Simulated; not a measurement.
## Field gradients against strain in Mg$_{2}$Si

```yaml
crystal:
  lattice:
    - [0.00000, 3.19500, 3.19500]
    - [3.19500, 0.00000, 3.19500]
    - [3.19500, 3.19500, 0.00000]
  atoms:
    - { symbol: Mg, position: [0.25000, 0.25000, 0.25000] }
    - { symbol: Mg, position: [0.75000, 0.75000, 0.75000] }
    - { symbol: Si, position: [0.00000, 0.00000, 0.00000] }
```

Atoms are numbered in the order listed.

The cell is COD entry 9009039, as deposited and not checked against the literature; nothing was relaxed. It differs from other determinations.

Method: DFT, PBEsol, all-electron PAW with datasets made for the crystal, scalar-relativistic.

Settings: a Γ-centred 9×9×9 k mesh, Fermi–Dirac smearing of 0.05 eV, cutoff 140 eV (chosen by the program for this cell), no spin polarisation.

The strain is applied along the Cartesian axes of the cell as listed (the other components stay zero). Fractional coordinates are held (clamped ions).

The columns are Cartesian components of the electric field gradient at the nuclei, in 10²¹ V/m².

Only quantities that a quadratic follows smoothly over the whole series are listed; rougher ones are left out.

```csv
εzz,Vzz at Si3
-0.0300,-0.30
-0.0100,-0.11
0.0000,0.00
0.0100,0.11
0.0200,0.23
0.0300,0.35
```

(1) Fit the series and give the gradient–strain slopes.

(2) One run, at εzz = -0.0200, is withheld. Predict its row.

Results:

(1) Least-squares fits y = p0 + p1 x + p2 x² to the rows give Vzz at Si3: p1 = 10.9, p2 = 30. The slopes p1 are in 10²¹ V/m² per unit strain, for clamped ions.

(2) The fits give -0.21; the run gave -0.21.

Time and hardware: 7 timed runs behind this (inputs of 3 atoms) took 4 to 6.7 s of wall time each (median 5.1 s), on one thread of Arm Neoverse V1 or Arm Neoverse V2. Launch command: `dft run input.yaml --threads 1 --pin off --max-ram 6144MiB --backend cpu --events-out ev --progress --plain --runs-dir out`. The hosts were shared, and the program was a development build.
